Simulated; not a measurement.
BaAs2Pd2:

```xyz
5
Lattice="4.3761 0.0000 0.0000 0.0000 4.3761 0.0000 0.0000 0.0000 5.7855" Properties=species:S:1:pos:R:3 pbc="T T T"
Ba    0.0000    0.0000    0.0000
Pd    0.0000    2.1881    2.8927
Pd    2.1881    0.0000    2.8927
As    2.1881    2.1881    1.5927
As    2.1881    2.1881    4.1928
```

The cell is a database's computed one.

Base run:

* Program: an electronic-structure code
* Functional: LDA
* Potentials or basis: built-in PAW
* Cutoff: 420 eV (not typed: the program's choice for these potentials)
* k mesh: 5 × 5 × 4
* Occupations: fermi-dirac, width 0.05 eV
* Spin: spin-orbit coupling, no magnetisation

Its results: band gap on the k mesh none (metal or under the smearing width); pressure -4.3 GPa; largest force 0.080 eV/Å.

The run is repeated on the same cell with these changes: functional from LDA to PBEsol. What comes out?

Band gap on the k mesh none (metal or under the smearing width); pressure -1.8 GPa; largest force 0.277 eV/Å.

PBEsol binds less tightly than LDA, so the same cell stands under more pressure.

Caveats: the PAW data sets come from PBE, with cores solved anew for the run's functional, which leaves a small shift of forces and pressure.

Wall-clock times with 5 atoms in the input: PBEsol band structure with spin-orbit coupling, 11 min; LDA band structure with spin-orbit coupling, 11 min. They ran on 2 threads of AMD EPYC 7571. Each time covers all that its run computed. The hosts were shared, so the times are rough. The program was a development build.
